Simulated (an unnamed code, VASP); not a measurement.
Given: the input of a run of the unnamed code on CsI.

input.yaml

```yaml
crystal:
  lattice:
    - [0.0, 3.905081252, 3.905081252]
    - [3.905081252, 0.0, 3.905081252]
    - [3.905081252, 3.905081252, 0.0]
  atoms:
    - { symbol: Cs, position: [0.0, 0.0, 0.0] }
    - { symbol: I, position: [0.5, 0.5, 0.5] }
kpoints:
  mp_grid: { grid: [2, 2, 2] }
scf:
  occupations: { method: fermi_dirac, width: 0.04 }
hamiltonian:
  xc: pbe
  pseudopotentials: { kind: all_electron, lapw: { basis_error: 0.003 } }
output:
  forces: true
  stress: true
  eigenvalues: true
```

Potentials or basis: all-electron LAPW, scalar-relativistic.

The run is started by

```sh
$ dft run input.yaml --threads 1 --pin off --max-ram 2560MiB --backend cpu --events-out ev --progress --plain --runs-dir out
```

Problem. Translate it to VASP 6.6.1. Potentials there: VASP PAW PBE potentials, release 64 (Cs_sv, I).

Solution. As run (the cutoff follows the program's own potentials):

The input INCAR:

```
SYSTEM = CsI
PREC = Accurate
ENCUT = 520
EDIFF = 1E-6
ISMEAR = -1
SIGMA = 0.04
LREAL = .FALSE.
LASPH = .TRUE.
NELM = 60
ALGO = Fast
ISIF = 2
LWAVE = .FALSE.
LCHARG = .TRUE.
GGA = PE
LELF = .TRUE.
LVHAR = .TRUE.
NBANDS = 15
```

KPOINTS

```
Automatic mesh
0
G
  2 2 2
  0 0 0
```

Contents of POSCAR:

```
CsI
1.0
    0.0000000000      3.9050812520      3.9050812520
    3.9050812520      0.0000000000      3.9050812520
    3.9050812520      3.9050812520      0.0000000000
Cs I
1 1
Direct
    0.0000000000      0.0000000000      0.0000000000
    0.5000000000      0.5000000000      0.5000000000
```

Potentials or basis: VASP PAW PBE potentials, release 64 (Cs_sv, I).

The run is started by

```sh
$ cat potpaw_PBE.64/Cs_sv/POTCAR potpaw_PBE.64/I/POTCAR > POTCAR
$ mpirun -np 1 vasp_std > vasp.out
```

Both were run:

|  | VASP | unnamed code | unnamed code less VASP |
| --- | --- | --- | --- |
| gap on the k mesh at the Fermi level (eV) | 3.87 | 3.88 | +0.009 |
| least direct gap on the mesh (eV) | 3.87 | 3.88 | +0.009 |
| pressure (GPa) | 0.4 | 0.3 | -0.03 |

The unnamed code ran all-electron here, so the differences hold the error of VASP's frozen core and of both bases.

Caveats: the k mesh is coarse (spacing up to 0.70 Å⁻¹), so the values aren't converged; spin-orbit coupling is left out, which moves the levels of the heavy elements. As with any semilocal functional, this PBE gap is likely too small.

Run times:

|  | unnamed code | VASP |
| --- | --- | --- |
| wall time | 3.3 s | not given |
| run on | 1 thread | 1 core |
| processor | Intel Xeon Platinum 8375C (Ice Lake) | Intel Xeon Platinum 8488C (Sapphire Rapids) |
| launch command | `dft run input.yaml --threads 1 --pin off --max-ram 2560MiB --backend cpu --events-out ev --progress --plain --runs-dir out` | `mpirun -np 1 vasp_std > vasp.out` |

Each run was timed once on a host shared with other jobs, which can slow it. A run may also have computed things that aren't shown. The unnamed code was a development build.
